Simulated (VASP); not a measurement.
Ti3InC:

```
In Ti C
1.0
     4.23556    0.00000    0.00000
     0.00000    4.23556    0.00000
     0.00000    0.00000    4.23556
In Ti C
1 3 1
Direct
  0.00000 0.00000 0.00000
  0.00000 0.50000 0.50000
  0.50000 0.00000 0.50000
  0.50000 0.50000 0.00000
  0.50000 0.50000 0.50000
```

The cell comes from a database or a generator and needn't be the stable form of this composition.

* Program: VASP 6.6.1
* Task: relaxation of cell and atoms
* Functional: LAK
* Potentials or basis: VASP PAW PBE potentials, release 64 (In_d, Ti_sv, C)
* Cutoff: 600 eV
* k mesh: 6 × 6 × 6
* Occupations: gaussian, width 0.05 eV
* Spin: no spin polarisation

At the start: pressure 5.3 GPa; volume 15.20 Å³/atom.

**Question.** Where does the relaxation end?

**Answer.** Over 4 steps the energy falls by 6.6 meV/atom and the volume is 15.71 Å³/atom (+3.3 %); space group Pm-3m (No. 221, to 0.05 Å).

The path:
```tsv
step	energy change (eV)	largest force (eV/Å)	pressure (GPa)	volume (Å³)
1	0.0000	0.0000	5.26	75.99
2	0.0276	0.0000	-5.25	81.61
3	-0.0332	0.0000	0.58	78.21
4	-0.0329	0.0000	-0.04	78.53
```

Final structure:
```
In Ti C
1.0
     4.28225    0.00000    0.00000
     0.00000    4.28225    0.00000
     0.00000    0.00000    4.28225
In Ti C
1 3 1
Direct
  0.00000 0.00000 0.00000
  0.00000 0.50000 0.50000
  0.50000 0.00000 0.50000
  0.50000 0.50000 0.00000
  0.50000 0.50000 0.50000
```

Caveat: the PAW data sets were made with another functional, which shifts forces and pressure a little.

Timing: the LAK cell relaxation behind this (5 atoms in its input) took 9.4 min of wall time on one MPI rank of Intel Xeon 6975P-C (Granite Rapids). Command: `mpirun -np 1 vasp_std > vasp.out`. The host was shared with other jobs, which can slow a run.
